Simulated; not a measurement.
# Zn: single points about a listed cell

A set of self-consistent runs on Zn under random distortions, swapped elements, to map its energy surface near the listed cell.

Program: an electronic-structure code. Level of theory: DFT PBEsol, scalar-relativistic, plane waves, PAW. These are calculated values, not measurements.

### Step 1. The system as given

The structure is cubic, space group Fm-3m (No. 225). The conventional cell has a = 3.930 Å, b = 3.930 Å, c = 3.930 Å, α = 90.00°, β = 90.00°, γ = 90.00°. Zn (site symmetry m-3m) has 12 Zn at 2.78 Å as nearest neighbours.

As a file:

```cif
data_structure
_symmetry_space_group_name_H-M 'Fm-3m'
_symmetry_Int_Tables_number 225
_cell_length_a 3.9296
_cell_length_b 3.9296
_cell_length_c 3.9296
_cell_angle_alpha 90.000
_cell_angle_beta 90.000
_cell_angle_gamma 90.000
_cell_volume 60.68
loop_
_atom_site_label
_atom_site_type_symbol
_atom_site_symmetry_multiplicity
_atom_site_Wyckoff_symbol
_atom_site_fract_x
_atom_site_fract_y
_atom_site_fract_z
_atom_site_occupancy
Zn1 Zn 4 a 0.00000 0.00000 0.00000 1
```

The structure comes from the Materials Project (structure only).

### Step 2. Substitution of an element, cell strained: Zn → Fe, first probe

The change: Fe takes all sites of Zn, and lengths are scaled by 1.049 as a first guess of the size; strain xx, yy, zz, yz, xz, xy = +0.3, +0.3, +0.3, +0.0, +0.0, +0.0 %.

Contents of input.yaml:

```yaml
crystal:
  lattice:
    - [0.0, 2.0672793302, 2.0672793302]
    - [2.0672793302, 0.0, 2.0672793302]
    - [2.0672793302, 2.0672793302, 0.0]
  atoms:
    - { symbol: Fe, position: [0.0, 0.0, 0.0], spin: 4.0 }
basis:
  ecutwfc: 420
kpoints:
  mp_grid: { grid: [8, 8, 8] }
hamiltonian:
  xc: pbesol
scf:
  occupations: { method: gaussian, width: 0.1 }
  lower_state_search: "off"
output:
  forces: true
  stress: true
  eigenvalues: true
  populations: true
magnetization:
  spin_polarized: true
```

Launch:

```sh
> dft run input.yaml --threads 1 --pin off --max-ram 1331MiB --backend cpu --events-out ev --progress --plain --runs-dir out
```

Log, cut to the lines that bear on the results:

```text
[...]
SCF converged after 8 iterations
Magnetization: 3.0270 μB (9.5135 up, 6.4865 down)
Absolute magnetization: 3.1955 μB (∫|ρ↑−ρ↓|, with the PAW one-centre terms)
Spin contamination: 0.0814 ħ² per cell (⟨S²⟩ above its minimum at these occupations)
Per-site moments (μB) at R_I (Å): [(3.1053236999562404, 1.2059744672177433)]
Free energy (F): -4447.751551 eV
[...]
E sigma→0 (E₀):  -4447.748954 eV
Entropy (-TS):   -0.005194 eV (-5.194 meV/atom)
Fermi energy:    10.868404 eV
[...]
--- Forces (eV/Å), atoms counted from 1 ---
  atom   1  Fe    -0.00000000     0.00000000     0.00000000
[...]
--- Stress (GPa, compression-positive) ---
      -29.732389       0.000000       0.000000
       -0.000000     -29.732389      -0.000000
       -0.000000       0.000000     -29.732389
  P = ⅓ Tr σ = -29.7324 GPa (-297.324 kbar)
--- Band table (eV; the first three rows and the last of 58) ---
  k-point 0 ↑: bands = ["-77.6782", "-43.7926", "-43.7926", "-43.7926", "3.9532", "8.2226", "8.2226", "8.2226", "8.6711", "8.6711", "28.8396", "30.3890", "30.3890", "30.3890"]
[...]
--- Löwdin populations: 1 site ---
  site symbol       q [e]    m [muB]
     0     Fe     15.7238     3.1379
  spilling = 0.017261 (of n_electrons = 16.000000)
```

It took 1.6 s on 1 thread of an Arm CPU, shared host; peak memory 0.25 GiB.

Site by site:

```
atom  moment in the atom's sphere (μB)  Löwdin electrons
 Fe1                              3.11             15.72
```

The Löwdin counts miss 0.28 of the 16 electrons, which the atomic orbitals do not span, so they are no charges.

### Step 3. Substitution of an element, cell strained: Zn → Fe

Edit input.yaml of step 2 so:

```diff
@@ -6,3 +6,3 @@
   atoms:
-    - { symbol: Fe, position: [0.0, 0.0, 0.0], spin: 4.0 }
+    - { symbol: Fe, position: [0.0, 0.0, 0.0], spin: 3.42 }
 basis:
@@ -10,3 +10,3 @@
 kpoints:
-  mp_grid: { grid: [8, 8, 8] }
+  mp_grid: { grid: [18, 18, 18] }
 hamiltonian:
@@ -15,3 +15,2 @@
   occupations: { method: gaussian, width: 0.1 }
-  lower_state_search: "off"
 output:
```

Launch:

```sh
> dft run input.yaml --threads 1 --pin off --max-ram 1331MiB --backend cpu --events-out ev --progress --plain --runs-dir out
```

Log, cut to the lines that bear on the results:

```text
Warning: RAYON_NUM_THREADS=1 ignored (pool sized by the plan → 1); use --threads N
[...]
Pseudopotentials: kind: paw
Pseudopotential: Fe, paw, valence charge 16, recommended cutoff 420 eV (normal), Fe.paw
Functional definition: PBEsol
[...]
Crystal: 1 atoms, lattice volume = 17.670 Å³
Basis set: ecut = 420 eV, 331 PW (Γ), exchange–correlation on 40×40×40 points (8 copies of the dense FFT grid, shifted against one another)
Bands: 14, of which v1, the nominal top of the filled ones, is band 8 counted from 1 (7 counted from 0)
Symmetry: 48 space group operations
Space group: Fm-3m (ITA 225), of the structure as read, at distance tolerance 2.6e-5 Å
Magnetic group: BNS 225.116 (UNI 1618), of the structure as read, at distance tolerance 2.6e-5 Å
k-points: 195 of 5832
[...]
Starting moments: Σ|m| = 3.42 μB on 1 of 1 site
[...]
Absolute magnetization: 3.1725 μB (∫|ρ↑−ρ↓|, with the PAW one-centre terms)
Spin contamination: 0.0809 ħ² per cell (⟨S²⟩ above its minimum at these occupations)
Per-site moments (μB) at R_I (Å): [(3.0800268512417284, 1.2059744672177433)]
Free energy (F): -4447.759943 eV
[...]
E sigma→0 (E₀):  -4447.756412 eV
Entropy (-TS):   -0.007061 eV (-7.061 meV/atom)
Fermi energy:    10.877573 eV
[...]
--- Forces (eV/Å), atoms counted from 1 ---
  atom   1  Fe    -0.00000000     0.00000000     0.00000000
[...]
--- Stress (GPa, compression-positive) ---
      -30.211723       0.000000      -0.000000
        0.000000     -30.211723       0.000000
        0.000000      -0.000000     -30.211723
  P = ⅓ Tr σ = -30.2117 GPa (-302.117 kbar)
--- Band table (eV; the first three rows and the last of 390) ---
  k-point 0 ↑: bands = ["-77.6539", "-43.7689", "-43.7689", "-43.7689", "3.9590", "8.2428", "8.2428", "8.2428", "8.6922", "8.6922", "28.8403", "30.3970", "30.3970", "30.3970"]
[...]
--- Löwdin populations: 1 site ---
  site symbol       q [e]    m [muB]
     0     Fe     15.7240     3.1104
  spilling = 0.017248 (of n_electrons = 16.000000)
```

Wall time 9.3 s (1 thread of an Arm CPU, shared host); peak memory 0.33 GiB.

Per atom:

```
atom  moment in the atom's sphere (μB)  Löwdin electrons
 Fe1                              3.08             15.72
```

The Löwdin counts miss 0.28 of the 16 electrons, which the atomic orbitals do not span, so they are no charges.

### Step 4. Random moves and strain, cell strained

The change: strain xx, yy, zz, yz, xz, xy = -3.7, -3.3, -3.4, +0.0, -0.3, -1.0 %.

Contents of input.yaml:

```yaml
crystal:
  lattice:
    - [-0.0263869417, 1.899034595, 1.897069819]
    - [1.8848489123, -0.0199424764, 1.8906253538]
    - [1.871940334, 1.8796815514, -0.0070338981]
  atoms:
    - { symbol: Zn, position: [0.0, 0.0, 0.0] }
basis:
  ecutwfc: 420
kpoints:
  mp_grid: { grid: [16, 16, 16] }
hamiltonian:
  xc: pbesol
scf:
  occupations: { method: gaussian, width: 0.1 }
output:
  forces: true
  stress: true
  eigenvalues: true
```

Launch:

```sh
> dft run input.yaml --threads 1 --pin off --max-ram 1331MiB --backend cpu --events-out ev --progress --plain --runs-dir out
```

Log, cut to the lines that bear on the results:

```text
Warning: RAYON_NUM_THREADS=1 ignored (pool sized by the plan → 1); use --threads N
[...]
[... 1 set-up line as earlier in the session ...]
Pseudopotential: Zn, paw, valence charge 12, recommended cutoff 420 eV (normal), Zn.paw
[... 1 set-up line as earlier in the session ...]
[...]
Crystal: 1 atoms, lattice volume = 13.632 Å³
Basis set: ecut = 420 eV, 277 PW (Γ), exchange–correlation on 36×36×36 points (8 copies of the dense FFT grid, shifted against one another)
Bands: 10, of which v1, the nominal top of the filled ones, is band 6 counted from 1 (5 counted from 0)
Symmetry: 2 space group operations
Space group: P-1 (ITA 2), of the structure as read, at distance tolerance 2.4e-5 Å
k-points: 2052 of 4096
[...]
SCF iter   1: F=—  HF=-3280.872294 eV  |F-HF|=—  |Δ(HF+E_count)|=         —  Δρ=5.21e-3  dr2=1.94e-3  ethr=1.77e-3  ⟨swp⟩=4.9  Hψ=132566  notcnv=0
[...]
SCF iter   6: F=-3280.871692 eV  HF=-3280.871692 eV  |F-HF|=1.41e-11  |Δ(HF+E_count)|=   2.71e-9  Δρ=5.24e-7  dr2=8.56e-12  ethr=1.66e-11  ⟨swp⟩=2.2  Hψ=67404  notcnv=0
[...]
SCF converged after 6 iterations
Free energy (F): -3280.871692 eV
[...]
E sigma→0 (E₀):  -3280.870986 eV
Entropy (-TS):   -0.001413 eV (-1.413 meV/atom)
Fermi energy:    12.577786 eV
[...]
--- Forces (eV/Å), atoms counted from 1 ---
  atom   1  Zn     0.00000000     0.00000000     0.00000000
[...]
--- Stress (GPa, compression-positive) ---
        3.583222      -0.319803       0.010739
       -0.319803       3.450840       0.226992
        0.010739       0.226992       3.241193
  P = ⅓ Tr σ = 3.4251 GPa (34.251 kbar)
--- Band table (eV; the first three rows and the last of 2052) ---
  k-point 0: bands = ["1.2928", "4.6448", "4.6720", "4.7151", "5.1448", "5.1548", "31.4826", "31.8102", "32.3846", "32.7623"]
[...]
```

Run time: 21 s. Hardware: 1 thread of an Arm CPU, shared host; peak memory 0.59 GiB.

### Step 5. Changing settings: n_extra_bands 4

Edit input.yaml of step 4 so:

```diff
@@ -15,5 +15,6 @@
   occupations: { method: gaussian, width: 0.1 }
+  n_extra_bands: 4
 output:
   forces: true
+  eigenvalues: true
   stress: true
-  eigenvalues: true
```

Launch:

```sh
> dft run input.yaml --threads 1 --pin off --max-ram 1331MiB --backend cpu --events-out ev --progress --plain --runs-dir out
```

Log, cut to the lines that bear on the results:

```text
Warning: RAYON_NUM_THREADS=1 ignored (pool sized by the plan → 1); use --threads N
scf.n_extra_bands = 4 over 6 filled bands (N_el = 12.0): the run solves 10 bands
[...]
[... 3 set-up lines as earlier in the session ...]
[...]
Crystal: 1 atoms, lattice volume = 13.632 Å³
Basis set: ecut = 420 eV, 277 PW (Γ), exchange–correlation on 36×36×36 points (8 copies of the dense FFT grid, shifted against one another)
Bands: 10, of which v1, the nominal top of the filled ones, is band 6 counted from 1 (5 counted from 0)
[... 2 set-up lines as earlier in the session ...]
k-points: 2052 of 4096
[...]
SCF iter   1: F=—  HF=-3280.872294 eV  |F-HF|=—  |Δ(HF+E_count)|=         —  Δρ=5.21e-3  dr2=1.94e-3  ethr=1.77e-3  ⟨swp⟩=4.9  Hψ=132566  notcnv=0
[...]
SCF iter   6: F=-3280.871692 eV  HF=-3280.871692 eV  |F-HF|=1.41e-11  |Δ(HF+E_count)|=   2.71e-9  Δρ=5.24e-7  dr2=8.56e-12  ethr=1.66e-11  ⟨swp⟩=2.2  Hψ=67404  notcnv=0
[...]
SCF converged after 6 iterations
Free energy (F): -3280.871692 eV
[...]
E sigma→0 (E₀):  -3280.870986 eV
Entropy (-TS):   -0.001413 eV (-1.413 meV/atom)
Fermi energy:    12.577786 eV
[...]
--- Forces (eV/Å), atoms counted from 1 ---
  atom   1  Zn     0.00000000     0.00000000     0.00000000
[...]
--- Stress (GPa, compression-positive) ---
        3.583222      -0.319803       0.010739
       -0.319803       3.450840       0.226992
        0.010739       0.226992       3.241193
  P = ⅓ Tr σ = 3.4251 GPa (34.251 kbar)
--- Band table (eV; the first three rows and the last of 2052) ---
  k-point 0: bands = ["1.2928", "4.6448", "4.6720", "4.7151", "5.1448", "5.1548", "31.4826", "31.8102", "32.3846", "32.7623"]
[...]
```

Wall time 21 s (1 thread of an Arm CPU, shared host); peak memory 0.59 GiB.

```
    run     ending  energy change  pressure (GPa)  gap (eV)  force (eV/Å)  cycles  time
 step 4  converged              0             3.4      0.00          0.00       6  21 s
variant  converged   0.0 meV/atom             3.4      0.00          0.00       6  21 s
```

The changed keys (n_extra_bands) make no visible difference here (energy 0.0 meV/atom).

### Step 6. All points side by side

```
step                                                case  energy (meV/atom)  pressure (GPa)  largest force (eV/Å)  gap on the mesh (eV)
   3  substitution of an element, cell strained: Zn → Fe                n/a           -30.2                  0.00                  0.00
   4              random moves and strain, cell strained               +0.0             3.4                  0.00                  0.00
```

Energies are counted from step 4, with the smearing taken to zero. Other atoms or functionals have another zero of energy (n/a). A gap of 0.00 means none on the mesh at this level.

With one atom in the cell, moving it shifts the whole crystal, so no force arises from that.
